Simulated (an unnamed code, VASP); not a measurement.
One calculation of MnS (Rambergite), two programs

```
Mn S
1.0
     3.48004    0.00000    0.00000
    -1.74002    3.01380    0.00000
     0.00000    0.00000    6.03295
Mn S
2 2
Direct
  0.33333 0.66667 0.00987
  0.66667 0.33333 0.50987
  0.33333 0.66667 0.37513
  0.66667 0.33333 0.87513
```

Alike in both runs: functional PBE; k mesh 12 × 12 × 6; occupations gaussian, width 0.05 eV; no spin polarisation.

The unnamed code relaxed the structure, and its values are those at the end. VASP's run is a single point on that final structure, the one shown.

```csv
,VASP,unnamed code
version,VASP 6.6.1,unnamed code
potentials or method,"VASP PAW PBE potentials, release 64 (Mn_pv, S)","scalar-relativistic, plane waves, PAW"
plane-wave cutoff (eV),520,420
valence electrons in the cell,38,42
```

|  | VASP | unnamed code | unnamed code less VASP |
| --- | --- | --- | --- |
| gap on the k mesh at the Fermi level (eV) | none | none | - |
| pressure (GPa) | -2.3 | -2.4 | -0.11 |

A gap of «none» marks a metal or a gap that the smearing closes. With one functional, cell and mesh, what is left measures potentials, basis and numerics. The two sets of potentials don't hold the same shells in valence.

Caveats: the run has no spin polarisation; semilocal functionals often make such compounds metallic where correlation or magnetic order opens a gap, which also shifts bond lengths. Spin polarisation is off, so any magnetic state and its effect on volume and gap are missing.

Cost of the runs:

- unnamed code: 92 s of wall time on 1 thread of an Arm Neoverse N1, started by `dft run input.yaml --threads 1 --pin off --max-ram 2560MiB --backend cpu --events-out ev --progress --plain --runs-dir out`.

Each time is that of a single run on a shared host, so it is rough. The unnamed code's time covers its whole relaxation, of 4 steps. The unnamed code was a development build.
